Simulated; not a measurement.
Crystal: TiSeS.

```
Se Ti S
1.0
     3.48827    0.00000    0.00000
    -1.74413    3.02093    0.00000
     0.00000    0.00000    6.18189
Se Ti S
1 1 1
Direct
  0.66667 0.33333 0.24321
  0.33333 0.66667 0.98598
  0.00000 0.00000 0.77081
```

The cell comes from a database or a generator and needn't be the stable form of this composition.

Below is the output of the program for this cell. Logs are shortened: lines on timing, memory, paths and dates and some standing lists are left out, and cuts for length are marked.

```text
Warning: RAYON_NUM_THREADS=2 ignored (pool sized by the plan → 2); use --threads N
Engine: dft, x86_64-unknown-linux-gnu
Pseudopotentials: kind: paw
Pseudopotential: Se, paw, valence charge 16, recommended cutoff 420 eV (normal), Se.paw
Pseudopotential: Ti, paw, valence charge 12, recommended cutoff 420 eV (normal), Ti.paw
Pseudopotential: S, paw, valence charge 6, recommended cutoff 420 eV (normal), S.paw
Functional definition: PBEsol
  exchange = pbesol_x
  correlation = pbesol_c
Crystal: 3 atoms, lattice volume = 65.144 Å³
Basis set: ecut = 420 eV, 1287 PW (Γ), exchange–correlation on 48×48×90 points (8 copies of the dense FFT grid, shifted against one another)
Bands: 21, of which v1, the nominal top of the filled ones, is band 17 counted from 1 (16 counted from 0)
Symmetry: 6 space group operations
Space group: P3m1 (ITA 156), of the structure as read, at distance tolerance 4.0e-5 Å
k-points: 50 of 405 (time reversal used)
Non-local potential: Se, projectors of the file, l = 0: 2, l = 1: 2, l = 2: 3, l = 3: 1
Non-local potential: Ti, projectors of the file, l = 0: 3, l = 1: 2, l = 2: 3, l = 3: 1
Non-local potential: S, projectors of the file, l = 0: 2, l = 1: 2, l = 2: 2
PAW form: soft (Blöchl's): semilocal exchange-correlation on the pseudo side does not see the compensation charge
PAW frozen core: Se, regenerated for the run's functional, and the local potential with it (the file was generated under x = pbe(κ = 0.804, μ = 0.2195149727645171), c = pbe(β = 0.06672455060314922))
PAW frozen core: Ti, regenerated for the run's functional, and the local potential with it (the file was generated under x = pbe(κ = 0.804, μ = 0.2195149727645171), c = pbe(β = 0.06672455060314922))
PAW frozen core: S, regenerated for the run's functional, and the local potential with it (the file was generated under x = pbe(κ = 0.804, μ = 0.2195149727645171), c = pbe(β = 0.06672455060314922))
PAW one-centre angular grid: Se, 590 points (default); XC on 64 Gauss nodes
PAW one-centre angular grid: Ti, 590 points (default); XC on 64 Gauss nodes
PAW one-centre angular grid: S, 110 points (default); XC on 64 Gauss nodes
Initial density: superposition of atomic densities (neutral atoms: chi_scale 0, normalization atom), corrected by the library's trained network
Initial wavefunctions: pseudopotential atomic-orbital guess
Functional: x = pbesol(κ = 0.804, μ = 0.12345679012345678), c = pbesol(β = 0.046)
SCF iter   1: F=—  HF=-8786.728968 eV  |F-HF|=—  |Δ(HF+E_count)|=         —  Δρ=4.77e-3  dr2=2.53e-2  ethr=1.77e-3  ⟨swp⟩=5.3  Hψ=4698  notcnv=0
[... 92 lines left out ...]
--- Per-component energies (eV) ---
  E_band       = -561.189743
  E_kinetic    = 498.389393
  E_local      = -3920.396677  (includes V_loc(G=0)·N_el)
  E_nonlocal   = -556.373913
  E_hartree    = 1840.926794
  E_xc         = -297.469329
  E_vxc        = -308.696519  (∫ρ·V_xc dr)
  E_paw        = -3473.471838  (= ΣΔE_a)
  E_vpaw       = 44.034889  (= ΣTr[D̂ρ^β])
  E_aug_tail   = -0.000474  (compensation charges beyond the density's cutoff)
  E_ewald      = -2879.576602
  E_core_change = 1.209784  (= ΣΔE_core)
  E_smearing   = -0.005121  (= −TS)
  E_closure    = 0.000000  (closes the sum)
  Σ components = -8786.767982   (vs F -8786.767982, Δ=0.00e0)
--- Forces (eV/Å), atoms counted from 1 ---
  atom   1  Se     0.00000000     0.00000000     0.00016331
  atom   2  Ti    -0.00000000    -0.00000000    -0.00047782
  atom   3  S     -0.00000000    -0.00000000     0.00031393
  max |Σ_I F_I| component: 5.89e-7 eV/Å
--- Stress (GPa, compression-positive) ---
        0.000324      -0.000000       0.000000
       -0.000000       0.000324       0.000000
        0.000000       0.000000      -0.004353
  P = ⅓ Tr σ = -0.0012 GPa (-0.012 kbar)
--- Band table (eV; the first three rows and the last of 50) ---
  k-point 0: bands = ["-48.0272", "-38.0746", "-38.0746", "-38.0495", "-38.0495", "-38.0375", "-24.3787", "-24.3433", "-24.3433", "-4.8896", "-3.2967", "3.5815", "6.5323", "6.5323", "8.9905", "9.7120", "9.7120", "9.7634", "9.7634", "10.0851", "12.7679"]
  k-point 1: bands = ["-48.0272", "-38.0746", "-38.0746", "-38.0495", "-38.0495", "-38.0375", "-24.3787", "-24.3433", "-24.3433", "-4.7926", "-3.4673", "3.9597", "6.5455", "6.5455", "8.1397", "9.6829", "9.6829", "9.7193", "9.7193", "10.4001", "12.8785"]
  k-point 2: bands = ["-48.0272", "-38.0746", "-38.0746", "-38.0495", "-38.0495", "-38.0375", "-24.3788", "-24.3433", "-24.3433", "-4.5629", "-3.8086", "4.8642", "6.5674", "6.5674", "6.8110", "9.5888", "9.5888", "9.7005", "9.7005", "10.6038", "13.0565"]
  k-point 49: bands = ["-48.0131", "-38.0730", "-38.0729", "-38.0503", "-38.0498", "-38.0360", "-24.4399", "-24.4351", "-24.3458", "-2.9517", "-2.8337", "4.5939", "4.7743", "5.1314", "6.0384", "6.9135", "6.9372", "10.4445", "10.5924", "10.6387", "12.6013"]
--- Relaxed structure (6 steps of the walk, 6 accepted, 1 SCFs on fresh bases) ---
  F+E_penalty+E_count = -8786.76798217 eV   max|allowed force component| = 4.776e-4 eV/Å   (the final SCF, on the basis selected at the relaxed cell)
  cell:  # Å, volume = 59.1367 Å³
    - [3.409092143056404, -2.8212284571748893e-11, -1.3061885415223391e-17]
    - [-1.7045460715037695, 2.9523603997428856, -1.4387508754114999e-18]
    - [-2.3148218046524235e-17, -1.6308825552894288e-17, 5.875555542765751]
  atoms:
    - { symbol: Se, position: [0.6666666666666667, 0.33333333333333326, 0.2603812290620351] }
    - { symbol: Ti, position: [0.33333333333333326, 0.6666666666666665, 0.9849270579477569] }
    - { symbol: S, position: [-2.114547496290816e-18, -1.0572737481454056e-18, 0.7546927029902074] }
```

Question: Write the input and the command behind it.

Answer: Relaxation of cell and atoms with PBEsol, no spin polarisation. The files as run (others can give the same):

input.yaml
```yaml
crystal:
  lattice:
    - [3.4882679803, 0.0, 0.0]
    - [-1.7441339901, 3.0209286861, 0.0]
    - [0.0, 0.0, 6.18189375]
  atoms:
    - { symbol: Se, position: [0.6666666667, 0.3333333333, 0.24321068] }
    - { symbol: Ti, position: [0.3333333333, 0.6666666667, 0.9859768] }
    - { symbol: S, position: [0.0, 0.0, 0.77081351] }
hamiltonian:
  xc: pbesol
  pseudopotentials: { kind: paw }
kpoints:
  mp_grid: { grid: [9, 9, 5] }
scf:
  occupations: { method: fermi_dirac, width: 0.05 }
output:
  forces: true
  stress: true
  eigenvalues: true
relax:
  f_tol: 0.01
  max_steps: 40
  cell: { stress_tol: 0.05 }
```

Potentials or basis: built-in PAW.
Run with:
```console
$ dft run input.yaml --threads 2 --pin off --max-ram 5632MiB --backend cpu --events-out ev --progress --plain --runs-dir out
```

Caveat: the plane-wave basis is chosen anew once the cell has moved, so the energies of steps on either side of that aren't comparable; this functional lacks dispersion, which binds the layers, so the pressure and a relaxed spacing across them are unreliable; the PAW data sets come from PBE, with cores solved anew for the run's functional, which leaves a small shift of forces and pressure.

The PBEsol cell relaxation behind this (3 atoms in its input) took 59 s (wall time) on 2 threads of Intel Xeon at 2.5 GHz (Skylake/Cascade Lake), with a peak memory of 0.46 GiB. The host was shared, and the program was a development build.
